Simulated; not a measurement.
**Relaxation: FeClO**

Launch command:

```bash
dft run input.yaml --threads 2 --pin off --max-ram 4096MiB --backend cpu --events-out ev --progress --plain --runs-dir out
```

input.yaml:

```yaml
crystal:
  lattice:
    - [3.75193563, 0.0, 0.0]
    - [0.0, 7.85822073, 0.0]
    - [0.0, 0.0, 3.27748451]
  atoms:
    - { symbol: Fe, position: [0.25, 0.11568, 0.75] }
    - { symbol: Fe, position: [0.75, 0.88432, 0.25] }
    - { symbol: Cl, position: [0.25, 0.33003, 0.25] }
    - { symbol: Cl, position: [0.75, 0.66997, 0.75] }
    - { symbol: O, position: [0.25, 0.95168, 0.25] }
    - { symbol: O, position: [0.75, 0.04832, 0.75] }
  symmetry: { detect: false, time_reversal: true }
kpoints:
  mp_grid: { grid: [6, 3, 6], shift: [0, 0, 0] }
magnetization:
  spin_polarized: true
scf:
  occupations: { method: fermi_dirac }
  lower_state_search: "off"
hamiltonian:
  pseudopotentials: { kind: paw }
  xc: pbe
  hubbard:
    projectors: all-electron-ortho-atomic
    sites: [{ species: Fe, l: d, u_eff: 3.13 }]
basis:
  ecutwfc: 420
  fft_grid_basis: typed
relax:
  max_steps: 80
  cell: { p_target: 5.0 }
output:
  forces: true
  stress: true
  eigenvalues: true
  bader: true
  populations: true
  elf: true
  write_potential: true
  volumetric_format: npy
  dos:
    e_range: [-12, 8]
    de: 0.05
    projected: { site_lists: { Cl: [Cl], Fe: [Fe], O: [O] } }
  write_density: true
checkpoint:
  read: saved_state
```

Origin of the cell: a database entry, scaled a little.

The smearing width isn't typed, so it takes its default of 0.1 eV.

The saved state is a converged single point of the same cell, with its larger moments on Fe1 down, Fe2 up.

The program first moved the atoms by about 0.01 Å at random, to leave a saddle point that the symmetry would hold.

Steps («new basis» is an SCF on plane waves selected anew at the same cell):

```csv
step,ΔH (meV/atom),max force component (eV/Å),P (GPa),volume (Å³),SCF iterations,step was
1,0.0,0.727,7.63,96.63,9,accepted
2,-13.2,0.385,6.95,91.67,9,accepted
3,-12.8,0.229,2.95,95.27,9,accepted
4,-16.5,0.022,5.06,93.95,7,accepted
5,-16.5,0.003,5.01,94.03,6,accepted
6,-15.9,0.003,4.96,94.03,8,new basis
7,-16.0,0.001,5.00,93.92,6,accepted
8,-15.9,0.001,5.00,93.92,6,new basis
```

Before:

Space group Pmmn (No. 59); the run's cell has a = 3.752 Å, b = 7.858 Å, c = 3.277 Å, α = 90.00°, β = 90.00°, γ = 90.00°. Shortest distances: Fe–O 1.95 Å, Cl–Fe 2.35 Å, O–O 2.60 Å, Cl–O 2.97 Å, Fe–Fe 3.08 Å, Cl–Cl 3.28 Å.

The relaxed structure.

Space group Pmmn (No. 59); the run's cell has a = 3.777 Å, b = 7.567 Å, c = 3.286 Å, α = 90.00°, β = 90.00°, γ = 90.00°. Shortest distances: Fe–O 1.97 Å, Cl–Fe 2.36 Å, O–O 2.62 Å, Cl–O 3.02 Å, Fe–Fe 3.14 Å, Cl–Cl 3.29 Å.

```yaml
crystal:
  lattice:
    - [3.77704, 0.00000, 0.00000]
    - [0.00001, 7.56685, -0.00002]
    - [0.00000, -0.00001, 3.28618]
  atoms:
    - { symbol: Fe, position: [0.25022, 0.12548, 0.75095] }
    - { symbol: Fe, position: [0.75022, 0.87569, 0.25094] }
    - { symbol: Cl, position: [0.25022, 0.34984, 0.25095] }
    - { symbol: Cl, position: [0.75021, 0.65134, 0.75095] }
    - { symbol: O, position: [0.25022, 0.95038, 0.25097] }
    - { symbol: O, position: [0.75022, 0.05079, 0.75097] }
```

| Item | Value |
| --- | --- |
| Enthalpy lowered by | 15.9 meV/atom |
| Volume change | -2.81 % |
| Final pressure | 5.00 GPa |
| Relaxation steps listed | 8 |
| Gap on the mesh | 0.91 eV |
| Site moments at the end (small spheres, which read low) | Fe1 -3.8, Fe2 +3.8 μB |
| Total moment | 0.00 μB |

Caveats: the displaced walk ended near the symmetry of the start; the magnetic state was chosen at the start cell and may not be the lowest after relaxing; the program displaced the start to leave a saddle point.

The run took 330 s of wall time on 2 CPU thread(s) of a shared host, from a saved density.
